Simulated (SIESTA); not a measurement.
BaFeO3:

```
Ba Fe O
1.0
     4.02000    0.00000    0.00000
     0.00000    4.02000    0.00000
     0.00000    0.00000    4.02000
Ba Fe O
1 1 3
Direct
  0.00000 0.00000 0.00000
  0.50000 0.50000 0.50000
  0.50000 0.00000 0.50000
  0.00000 0.50000 0.50000
  0.50000 0.50000 0.00000
```

Base run:

| Quantity | Value |
| --- | --- |
| Program | SIESTA 5.4.2 |
| Functional | PBEsol |
| Potentials or basis | PseudoDojo 0.4 standard (PBEsol files) |
| Basis | DZP (energy shift 0.003 Ry; two zetas on semicore shells; d shell added on Ba) |
| Grid cutoff | 800 Ry |
| Energy shift | 0.003 Ry |
| k mesh | 5 × 5 × 5 |
| Occupations | fermi-dirac, width 0.05 eV |
| Spin | collinear spin, ferromagnetic start |
| Starting moments | [0.0, 3.0, 0.0, 0.0, 0.0] μB |

Its results: band gap on the k mesh none (metal or under the smearing width); pressure -10.7 GPa; net moment 3.76 μB per cell; site moments Ba -0.00; Fe +3.19; O +0.19 μB.

**Question.** The run is repeated on the same cell with these changes: hubbard terms from none to Fe d U = 6 eV. What comes out?

**Answer.** Band gap on the k mesh none (metal or under the smearing width); pressure -2.6 GPa; net moment 4.57 μB per cell; site moments Ba -0.04; Fe +4.18; O +0.14 μB.

Caveats: this set's barium file shifts pressures by up to 1 GPa against other sets; short orbitals over semicore shells can move pressures by several GPa; the basis of atomic orbitals isn't converged, which shifts pressures, moduli and gaps; a cell with one magnetic atom can't hold antiferromagnetic order, which such compounds often take; semilocal functionals often make such compounds metallic where correlation or magnetic order opens a gap, which also shifts bond lengths (some runs).

Time and hardware: of two timed runs behind this (inputs of 5 atoms), the shorter needed 2.8 min of wall time and the longer 5.9 min, on one thread of Arm Neoverse V2. Launch command: `siesta BaFeO3.fdf > BaFeO3.out 2>&1`. The hosts were shared with other jobs, which can slow a run.
